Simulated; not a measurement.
The system is TaRu.

```xyz
2
Lattice="3.1870 0.0000 0.0000 0.0000 3.1870 0.0000 0.0000 0.0000 3.1870" Properties=species:S:1:pos:R:3 pbc="T T T"
Ta    1.5935    1.5935    1.5935
Ru    0.0000    0.0000    0.0000
```

```yaml
Program: an electronic-structure code
Task: relaxation of cell and atoms
Functional: PBEsol
Dispersion: D4
Potentials_or_basis: built-in PAW
Cutoff: "420 eV (not typed: the program's choice for these potentials)"
k_mesh: 8 × 8 × 8
Occupations: fermi-dirac, width 0.05 eV
Spin: no spin polarisation
```

At the start: volume 16.19 Å³/atom.

Q: How do energy, volume and symmetry change on relaxing?

A: It ends after 4 steps and the volume is 15.37 Å³/atom (-5.0 %); space group Pm-3m (No. 221, to 0.05 Å).

Step by step:
```csv
step,energy change (eV),largest force (eV/Å),volume (Å³)
1,0.0000,0.0000,32.37
2,-0.0678,0.0000,30.97
3,-0.0694,0.0000,30.74
4,-0.0689,0.0000,30.74
```

Final structure:
```xyz
2
Lattice="3.1326 0.0000 0.0000 0.0000 3.1326 0.0000 0.0000 0.0000 3.1326" Properties=species:S:1:pos:R:3 pbc="T T T"
Ta    1.5663    1.5663    1.5663
Ru    0.0000    0.0000    0.0000
```

Caveat: the plane-wave basis is chosen anew once the cell has moved, so the energies of steps on either side of that aren't comparable; pairwise dispersion overbinds metals, which lowers pressure and volume; the PAW data sets come from PBE, with cores solved anew for the run's functional, which leaves a small shift of forces and pressure.

Cost: the PBEsol+D4 cell relaxation behind this (2 atoms in its input) took 7.8 s of wall time on 2 threads of Arm Neoverse N1, with a peak memory of 0.38 GiB. The command was `dft run input.yaml --threads 2 --pin off --max-ram 5632MiB --backend cpu --events-out ev --progress --plain --runs-dir out`. The host was shared, so the time is rough. The program was a development build.
